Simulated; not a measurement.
Crystal: CdCu2GeSe4.

```
Cd Se Ge Cu
1.0
    -2.87410    2.87410    5.52665
     2.87410   -2.87410    5.52665
     2.87410    2.87410   -5.52665
Cd Se Ge Cu
1 4 1 2
Direct
  0.00000 0.00000 0.00000
  0.13680 0.59580 0.00000
  0.86320 0.86320 0.45900
  0.59580 0.13680 0.00000
  0.40420 0.40420 0.54100
  0.50000 0.50000 0.00000
  0.75000 0.25000 0.50000
  0.25000 0.75000 0.50000
```

Base run:

* Program: an electronic-structure code
* Functional: PBEsol
* Potentials or basis: all-electron LAPW, scalar-relativistic
* Cutoff: 306 eV
* Density cutoff: 1222 eV
* Basis error allowed: 0.002 eV/atom
* k mesh: 7 × 7 × 7
* Occupations: fermi-dirac, width 0.05 eV
* Spin: no spin polarisation

Its results: pressure -0.3 GPa; largest force 0.470 eV/Å.

Question: The run is repeated on the same cell with these changes: functional from PBEsol to LDA. What comes out?

Answer: Pressure -2.5 GPa; largest force 0.506 eV/Å.

LDA binds more tightly than PBEsol, so the same cell stands under less pressure.

Caveats: the run has no spin polarisation.

Not every run made on this cell is shown here.

Wall-clock times with 8 atoms in the input: LDA band structure, 2.7 min; PBEsol band structure, 2.9 min. They ran on 4 threads of Intel Xeon Platinum 8259CL (Skylake/Cascade Lake). The times give a sense of scale, and aren't a controlled comparison. The hosts were shared, so the times are rough. The program was a development build.
